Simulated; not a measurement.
**AgAu: the effect of functional**

The system is AgAu.

```
Au Ag
1.0
     2.95461    0.00000    0.00000
    -1.47730    2.55876    0.00000
     0.00000    0.00000    4.72801
Au Ag
1 1
Direct
  0.66667 0.33333 0.00000
  0.00000 0.00000 0.50000
```

The cell comes from a database or a generator and needn't be the stable form of this composition.

The cell isn't the ideal one: volume scaled by 1.02.

Alike in all runs:

- Program: an electronic-structure code
- Task: single point
- Potentials or basis: built-in PAW
- k mesh: 10 × 10 × 6
- Occupations: fermi-dirac, width 0.05 eV
- Spin: no spin polarisation

```csv
functional,cutoff,pressure (GPa)
LDA,420 eV (not typed: the program's choice for these potentials),-11.3
PBEsol,420 eV (not typed: the program's choice for these potentials),?
r2SCAN,500 eV (not typed: the program's choice for these potentials),-2.6
```

**Question.** What does the run with functional PBEsol give?

**Answer.** Pressure -7.0 GPa.

Caveats: the PAW data sets come from PBE, with cores solved anew for the run's functional, which leaves a small shift of forces and pressure.

Wall-clock times with 2 atoms in the input: PBEsol single point, 3 s; LDA single point, 4.2 s; r2SCAN single point, 7.8 s. They ran on one thread of Intel Xeon at 2.3 GHz. The times give a sense of scale, and aren't a controlled comparison. The hosts were shared, so the times are rough. The program was a development build.
